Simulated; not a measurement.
A plane-wave DFT run (scalar-relativistic PAW potentials unless the input names others): input and command.

```yaml
crystal:
  lattice:
    - [0.0, 4.8758378149, -4.8758378149]
    - [4.8758378149, 4.8758378149, 0.0]
    - [4.8758378149, 0.0, -4.8758378149]
  atoms:
    - { symbol: Be, position: [-0.0225361177, 0.5676083531, -0.0225361177] }
    - { symbol: Be, position: [-0.0225361177, -0.0225361177, -0.0225361177] }
    - { symbol: Be, position: [0.5037725747, 0.5037725747, -0.0113177241] }
    - { symbol: Be, position: [0.5676083531, -0.0225361177, -0.0225361177] }
    - { symbol: Be, position: [-0.0113177241, 0.5037725747, 0.5037725747] }
    - { symbol: Be, position: [-0.0225361177, -0.0225361177, 0.5676083531] }
    - { symbol: Be, position: [0.5037725747, 0.5037725747, 0.5037725747] }
    - { symbol: Be, position: [0.5037725747, -0.0113177241, 0.5037725747] }
    - { symbol: S, position: [0.1282265237, 0.6217734763, 0.1282265237] }
    - { symbol: S, position: [0.6217734763, 0.1282265237, 0.1282265237] }
    - { symbol: S, position: [0.6217734763, 0.6217734763, 0.1282265237] }
    - { symbol: S, position: [0.1282265237, 0.1282265237, 0.6217734763] }
    - { symbol: S, position: [0.1282265237, 0.6217734763, 0.6217734763] }
    - { symbol: S, position: [0.6217734763, 0.1282265237, 0.6217734763] }
    - { symbol: S, position: [0.625, 0.625, 0.625] }
total_charge: 2
basis:
  ecutwfc: 420
kpoints:
  mp_grid: { grid: [4, 4, 4] }
hamiltonian:
  xc: pbe
scf:
  occupations: { method: gaussian, width: 0.05 }
  max_iter: 2
output:
  forces: true
  eigenvalues: true
  stress: true
```

```bash
dft run input.yaml --threads 4 --pin off --max-ram 9216MiB --backend cpu --events-out ev --progress --plain --runs-dir out
```

Abridged log:
```
Pseudopotentials: kind: paw
Pseudopotential: Be, paw, valence charge 2, recommended cutoff 420 eV (normal)
Pseudopotential: S, paw, valence charge 6, recommended cutoff 420 eV (normal)
Functional definition: PBE
Crystal: 15 atoms, lattice volume = 231.834 Å³
Basis set: ecut = 420 eV, 4573 PW (Γ), exchange–correlation on 96×96×96 points (8 copies of the dense FFT grid, shifted against one another)
Bands: 43, of which v1, the nominal top of the filled ones, is band 28 counted from 1 (27 counted from 0)
Symmetry: 24 space group operations
Space group: F-43m (ITA 216), of the structure as read, at distance tolerance 6.1e-5 Å
k-points: 8 of 64 (time reversal used)
Initial density: superposition of atomic densities (neutral atoms scaled as one to the charged cell's electrons: chi_scale 0, normalization atom), corrected by the library's trained network
Initial wavefunctions: pseudopotential atomic-orbital guess
Functional: x = pbe(κ = 0.804, μ = 0.21951497), c = pbe(β = 0.06672455)
SCF iter   1: F=—  HF=-7081.833575 eV  |F-HF|=—  |Δ(HF+E_count)|=         —  Δρ=1.96e-2  dr2=2.18e0  ethr=1.77e-3  ⟨swp⟩=11.5  Hψ=4290  notcnv=0
SCF iter   2: F=—  HF=-7081.217277 eV  |F-HF|=—  |Δ(HF+E_count)|=   6.16e-1  Δρ=8.04e-3  dr2=5.37e-1  ethr=1.77e-3  ⟨swp⟩=10.1  Hψ=2676  notcnv=0
```

What is wrong with this input?

The fault is too few SCF iterations (scf.max_iter: not typed → 2, the first being the value of the sound run). Setting it back cures it. The log, from which this was withheld above, says: «Error: did not converge after 2 iterations: dr2 = 5.37e-1 (threshold 1.00e-7), under the density mixer `msr1`, which `scf.mixing.algorithm: auto` chose by the deck's other keys (type `scf.mixing.algorithm: msr1` to keep it); raise `scf.max_iter`, which need not help a stalled SCF, or adjust the mixing (`scf.mixing`) or, under a smearing, its width (`scf.occupations.width` …» The run stopped without converging. A reference run on usual settings, whose relaxation ended at this geometry, converged, and the end of its own relaxation has pressure 5.33 GPa (with the neutralising background of the charged cell), largest force 0.001 eV/Å, gap on the mesh 1.09 eV (its cell was held, or driven to that pressure on purpose).

Time: 1.8 s on 4 threads of Arm Neoverse V1, on a shared host, peak memory 0.48 GiB.